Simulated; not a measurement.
Theory: DFT, PBE, PAW with the program's default frozen-core files, scalar-relativistic.

Each compound is held at the geometry listed; prototypes and MP cells needn't be known phases (conventional cell, sites, settings):

SiC: F-43m, a = 4.35 Å, b = 4.35 Å, c = 4.35 Å, α = 90.00°, β = 90.00°, γ = 90.00°; Si 4a (0.000 0.000 0.000), C 4c (0.250 0.250 0.250); COD 1010995, reported, may be off; 16×16×16 k mesh, smearing 0.05 eV, no spin
TaC: F-43m, a = 4.83 Å, b = 4.83 Å, c = 4.83 Å, α = 90.00°, β = 90.00°, γ = 90.00°; Ta 4a (0.000 0.000 0.000), C 4d (0.250 0.250 0.750); zincblende type, relaxed by us; 12×12×12 k mesh, smearing 0.03 eV, no spin
NbC: F-43m, a = 4.84 Å, b = 4.84 Å, c = 4.84 Å, α = 90.00°, β = 90.00°, γ = 90.00°; Nb 4a (0.000 0.000 0.000), C 4d (0.250 0.250 0.750); zincblende type, relaxed by us; 12×12×12 k mesh, smearing 0.05 eV, no spin
ZrC: F-43m, a = 5.09 Å, b = 5.09 Å, c = 5.09 Å, α = 90.00°, β = 90.00°, γ = 90.00°; Zr 4a (0.000 0.000 0.000), C 4d (0.250 0.250 0.750); zincblende type, relaxed by us; 11×11×11 k mesh, smearing 0.03 eV, no spin
HfC: F-43m, a = 5.04 Å, b = 5.04 Å, c = 5.04 Å, α = 90.00°, β = 90.00°, γ = 90.00°; Hf 4a (0.000 0.000 0.000), C 4d (0.250 0.250 0.750); zincblende type, relaxed by us; 11×11×11 k mesh, smearing 0.08 eV, no spin

Semilocal functionals give too small gaps and can close them; gaps under 0.4 eV may also close off the mesh.

Spin–orbit coupling is left out, though it moves levels of the heavy atoms by tenths of an eV or more.

The table gives the Bader charge on C.

| compound | charge | gap |
| --- | --- | --- |
| SiC (F-43m) | ? | 1.35 eV |
| TaC (F-43m) | ? | none |
| NbC (F-43m) | -1.68 e | none |
| ZrC (F-43m) | -1.89 e | 0.48 eV |
| HfC (F-43m) | -1.96 e | 0.29 eV |

Fill in "charge" for the row "TaC (F-43m)".

-1.82 e.

Fill in "charge" for the row "SiC (F-43m)".

-2.78 e.

Time and hardware: 5 timed runs behind this (inputs of 2 atoms) needed 17 to 33 s of wall time each (median 22 s), on one thread (processor not recorded). The program was a development build.
